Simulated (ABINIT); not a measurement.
A run of ABINIT 10.8.3 (patched build) is set up as follows.

File run.abi:

```
# Datasets: one volume each
ndtset 7
getwfk -1
scalecart1 3*0.9795861087
scalecart2 3*0.9864848297
scalecart3 3*0.9932883884
scalecart4 3*1.0000000000
scalecart5 3*1.0066227096
scalecart6 3*1.0131594038
scalecart7 3*1.0196128224

# Pseudopotentials
pp_dirpath "./"
pseudos "Ru.GGA_PBE-JTH.xml, Nb.GGA_PBE-JTH.xml"

# Structure
acell 3*1.0 Angstrom
rprim
     2.3289332520    -1.6371250000     0.0000000000
     2.3289332520     1.6371250000     0.0000000000
    -0.0144865691     0.0000000000     4.2370870204
ntypat 2
znucl 44 41
natom 2
typat 1 2
chkprim 0
chksymtnons 0
tolsym 1.0e-6
xred
     0.5000000000     0.5000000000     0.5000000000
     0.0000000000     0.0000000000     0.0000000000

# Plane-wave basis
ecut 16.0
pawecutdg 32.0
pawxcdev 0

# k points
kptopt 1
ngkpt 10 10 6
nshiftk 1
shiftk 0.0 0.0 0.0

# Exchange and correlation
ixc -116133

# Bands and occupations
nband 19
occopt 3
tsmear 0.00183747

# SCF cycle
nstep 100
tolvrs 1.0e-9

# Output
iomode 3
prtwf 1
prtden 0
prteig 0
prtebands 0
```

Potentials or basis: JTH PAW PBE v2.0.

Run with:

```console
$ abinit run.abi > log 2>&1
```

(1) Predict the bulk modulus at fixed shape and positions.

(2) Predict the equilibrium volume.

Results:

(1) 245 GPa.

(2) 15.45 Å³/atom.

Caveat: pressures at fixed basis lie under the slope of the energies; the cell was scaled at fixed shape and fractional positions, which overstates the stiffness of a crystal with free parameters, most of all of layers and chains; the PAW data sets were made with another functional, which shifts forces and pressure a little.

The PBEsol equation of state behind this (2 atoms in its input) took 6.7 min of wall time on one thread of Arm Neoverse V2. The host was shared with other jobs.
